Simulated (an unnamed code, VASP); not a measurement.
# CdO (Monteponite) in VASP and in the unnamed code

```
CELL_PARAMETERS angstrom
0.00000 2.34950 2.34950
2.34950 0.00000 2.34950
2.34950 2.34950 0.00000
ATOMIC_POSITIONS crystal
Cd 0.00000 0.00000 0.00000
O 0.50000 0.50000 0.50000
```

Alike in both runs: task relaxation of cell and atoms; functional LDA; k mesh 10 × 10 × 10; occupations fermi-dirac, width 0.05 eV; no spin polarisation.

|  | VASP | unnamed code |
| --- | --- | --- |
| version | VASP 6.6.1 | unnamed code |
| potentials or method | VASP PAW LDA potentials, release 64 (Cd, O) | unnamed-code PAW |
| plane-wave cutoff (eV) | 600 | 420 |
| valence electrons in the cell | 18 | 26 |

The unnamed code gave:

- relaxed volume (Å³/atom): 12.44
- relaxed cell length with the largest relative difference (Å): 3.277
- energy change over the relaxation (meV/atom): -11

Which values does VASP return?

Relaxed volume (Å³/atom): 12.59; relaxed cell length with the largest relative difference (Å): 3.290; energy change over the relaxation (meV/atom): -6.

The two sets of potentials don't hold the same shells in valence.

Caveats: the plane-wave basis is chosen anew once the cell has moved, so the energies of steps on either side of that aren't comparable (unnamed code); the pressure holds a Pulay correction of +0.7 GPa for the finite cutoff (unnamed code); the PAW data sets come from PBE, with cores solved anew for the run's functional, which leaves a small shift of forces and pressure (unnamed code). LDA usually gives volumes a few per cent too small. Zero-point motion and thermal expansion aren't in these numbers.

Run times:

- unnamed code: 4.2 s of wall time on 2 threads of an Arm Neoverse V1, started by `dft run input.yaml --threads 2 --pin off --max-ram 5632MiB --backend cpu --events-out ev --progress --plain --runs-dir out`.

Each time is that of a single run on a host shared with other jobs, which can slow it. The unnamed code's time covers its whole relaxation, of 7 steps. The unnamed code was a development build. These times show the scale of the cost.
